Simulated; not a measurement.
**Hf2CN from a semilocal functional to hybrids**

```
C Hf N
1.0
     1.61682    0.93347    5.28830
    -1.61682    0.93347    5.28830
     0.00000   -1.86694    5.28830
C Hf N
1 2 1
Direct
  0.00000 0.00000 0.00000
  0.74863 0.74863 0.74863
  0.25137 0.25137 0.25137
  0.50000 0.50000 0.50000
```

All runs: unnamed code, plane waves and PAW, scalar-relativistic (no spin–orbit coupling), 6×6×6 k-mesh, Gaussian smearing of 0.05 eV, no spin polarisation. Semilocal reference PBE: gap zero (metallic on this mesh), pressure 4.8 GPa. The hybrids carry no U.

(1) How do gap and pressure depend on the exact exchange?

## Answers

(1) 
| functional | gap | pressure (GPa) | cutoff (eV) | core-seconds |
| --- | --- | --- | --- | --- |
| PBE0 | zero (metallic on this mesh) | 1.6 | 420 | 170 |
| HSE06-type hybrid with an exact-exchange fraction of 0.5 | zero (metallic on this mesh) | -1.4 | 420 | 160 |
| PBE0-type hybrid with an exact-exchange fraction of 0.05 | zero (metallic on this mesh) | 4.1 | 420 | 130 |
| CAM-B3LYP | zero (metallic on this mesh) | 3.4 | 420 | 200 |
| PBE0-type hybrid with an exact-exchange fraction of 0.2 | zero (metallic on this mesh) | 2.2 | 420 | 160 |
| HSE06 + D3(BJ) | zero (metallic on this mesh) | -5.7 | 420 | 140 |

On shared hosts the hybrid runs at the reference's cutoff took roughly 28 to 43 times the core time of the semilocal one on the same mesh, with some more bands. Of 7 runs of this kind 1 is left out: 1 is in doubt (a state that may not be the lowest, a dispersion term untested past Rn, a pressure over 10 GPa or a known fault).

Caveats: core times come from shared hosts and scatter; exact exchange suits metals badly: it thins the states at the Fermi level; filled bands differ between k-points; gaps are read on a coarse mesh; stress loosely converged; the mesh of this hybrid run is coarse for a metal; the structure was taken from the Materials Project database, whose cells are computed, and wasn't matched to a measured crystal.

Hardware for the timed runs behind this: 4 threads of Arm Neoverse V1. The machines were shared with other jobs. The program was a development build.
